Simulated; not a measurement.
input.yaml

```yaml
crystal:
  lattice:
    - [3.9028219662, 0.0, 0.0]
    - [-1.9514109831, 3.3799429692, 0.0]
    - [0.0, 0.0, 6.7116311087]
  atoms:
    - { symbol: Li, position: [0.66666667, 0.33333333, 0.9142260711] }
    - { symbol: Li, position: [0.33333333, 0.66666667, 0.4142260711] }
    - { symbol: Br, position: [0.66666667, 0.33333333, 0.4607719289] }
    - { symbol: Br, position: [0.33333333, 0.66666667, 0.9607719289] }
basis:
  ecutwfc: 420
kpoints:
  mp_grid: { grid: [6, 6, 4] }
hamiltonian:
  xc: pbesol
scf:
  occupations: { method: gaussian, width: 0.02 }
output:
  forces: true
  stress: true
  eigenvalues: true
  populations: true
```

Launched with
```bash
dft run input.yaml --threads 1 --pin off --max-ram 1331MiB --backend cpu --events-out ev --progress --plain --runs-dir out
```

Computed with DFT PBEsol, scalar-relativistic, plane waves, PAW.

Abridged output:

```
Pseudopotentials: kind: paw
Pseudopotential: Li, paw, valence charge 3, recommended cutoff 420 eV (normal)
Pseudopotential: Br, paw, valence charge 7, recommended cutoff 420 eV (normal)
Functional definition: PBEsol
Crystal: 4 atoms, lattice volume = 88.535 Å³
Basis set: ecut = 420 eV, 1727 PW (Γ), exchange–correlation on 54×54×90 points (8 copies of the dense FFT grid, shifted against one another)
Bands: 14, of which v1, the nominal top of the filled ones, is band 10 counted from 1 (9 counted from 0)
Symmetry: 12 space group operations
Space group: P63mc (ITA 186), of the structure as read, at distance tolerance 4.5e-5 Å
k-points: 21 of 144 (time reversal used)
Initial density: superposition of atomic densities (neutral atoms: chi_scale 0, normalization atom), corrected by the library's trained network
Initial wavefunctions: pseudopotential atomic-orbital guess
Functional: x = pbesol(κ = 0.804, μ = 0.12345679), c = pbesol(β = 0.046)
SCF iter   1: F=—  HF=-5884.584649 eV  |F-HF|=—  |Δ(HF+E_count)|=         —  Δρ=1.80e-3  dr2=2.97e-3  ethr=1.77e-3  ⟨swp⟩=7.6  Hψ=1890  notcnv=0
SCF iter   2: F=—  HF=-5884.583394 eV  |F-HF|=—  |Δ(HF+E_count)|=   1.26e-3  Δρ=9.76e-4  dr2=9.21e-4  ethr=1.48e-5  ⟨swp⟩=2.0  Hψ=761  notcnv=0
SCF iter   3: F=—  HF=-5884.583317 eV  |F-HF|=—  |Δ(HF+E_count)|=   7.73e-5  Δρ=1.96e-4  dr2=3.15e-5  ethr=4.61e-6  ⟨swp⟩=2.0  Hψ=579  notcnv=0
SCF iter   4: F=—  HF=-5884.583407 eV  |F-HF|=—  |Δ(HF+E_count)|=   8.98e-5  Δρ=5.06e-5  dr2=4.61e-6  ethr=1.58e-7  ⟨swp⟩=2.7  Hψ=463  notcnv=0
SCF iter   5: F=—  HF=-5884.583412 eV  |F-HF|=—  |Δ(HF+E_count)|=   5.18e-6  Δρ=1.28e-5  dr2=1.43e-7  ethr=2.30e-8  ⟨swp⟩=2.0  Hψ=426  notcnv=0
SCF iter   6: F=-5884.583412 eV  HF=-5884.583412 eV  |F-HF|=4.39e-8  |Δ(HF+E_count)|=   4.00e-7  Δρ=3.28e-6  dr2=1.32e-8  ethr=5.00e-10  ⟨swp⟩=6.4  Hψ=1457  notcnv=0
SCF 1 converged in 6 iterations: F = -5884.583412 eV  dr2 = 1.32e-8
SCF converged after 6 iterations
Free energy (F): -5884.583412 eV
Harris-Foulkes:  -5884.583412 eV  (|F-HF|=4.39e-8)
Internal energy: -5884.583412 eV  (E = F + TS)
E sigma→0 (E₀):  -5884.583412 eV
Fermi energy:    3.625937 eV
--- Per-component energies (eV) ---
  E_band       = -217.123010
  E_kinetic    = 316.453762
  E_local      = -729.909253  (includes V_loc(G=0)·N_el)
  E_nonlocal   = 76.234349
  E_hartree    = 202.941427
  E_xc         = -547.401483
  E_vxc        = -239.113546  (∫ρ·V_xc dr)
  E_paw        = -4444.895602  (= ΣΔE_a)
  E_vpaw       = -46.672353  (= ΣTr[D̂ρ^β])
  E_aug_tail   = 0.000029  (compensation charges beyond the density's cutoff)
  E_ewald      = -758.191182
  E_core_change = 0.184541  (= ΣΔE_core)
  E_smearing   =  0.000000  (= −TS)
--- Forces (eV/Å), atoms counted from 1 ---
  atom   1  Li     0.00000000     0.00000000    -0.38050267
  atom   2  Li     0.00000000     0.00000000    -0.38050267
  atom   3  Br     0.00000000     0.00000000     0.38049833
  atom   4  Br     0.00000000     0.00000000     0.38049833
--- Stress (GPa, compression-positive) ---
        8.478558       0.000000       0.000000
        0.000000       8.478558       0.000000
        0.000000       0.000000      -0.789133
  P = ⅓ Tr σ = 5.3893 GPa (53.893 kbar)
--- Band table (eV; the first three rows and the last of 21) ---
  k-point 0: bands = ["-41.7828", "-41.7820", "-12.1967", "-11.8695", "-1.5140", "0.4802", "0.4802", "0.7617", "0.7617", "1.1494", "6.1025", "8.6446", "9.6791", "9.6791"]
  k-point 1: bands = ["-41.7826", "-41.7821", "-12.1519", "-11.9209", "-1.2170", "0.5200", "0.5200", "0.6012", "0.7190", "0.7190", "6.7426", "8.5583", "9.7192", "9.7192"]
  k-point 2: bands = ["-41.7824", "-41.7824", "-12.0397", "-12.0397", "-0.4138", "-0.4138", "0.6182", "0.6182", "0.6182", "0.6182", "7.9266", "7.9266", "9.8986", "9.8986"]
  k-point 20: bands = ["-41.7805", "-41.7805", "-11.8071", "-11.8071", "-1.1605", "-1.1605", "-0.8003", "-0.8003", "0.7042", "0.7042", "7.8831", "7.8831", "9.3173", "9.3173"]
--- Löwdin populations: 4 sites ---
  site symbol q [e]
     0     Li      2.3792
     1     Li      2.3792
     2     Br      7.5573
     3     Br      7.5573
  spilling = 0.006349 (of n_electrons = 20.000000)
```

The calculation finished and met its thresholds.

Timing: the PBEsol single point behind this (4 atoms in its input) took 4.5 s of wall time on one thread (processor not recorded). The program was a development build.
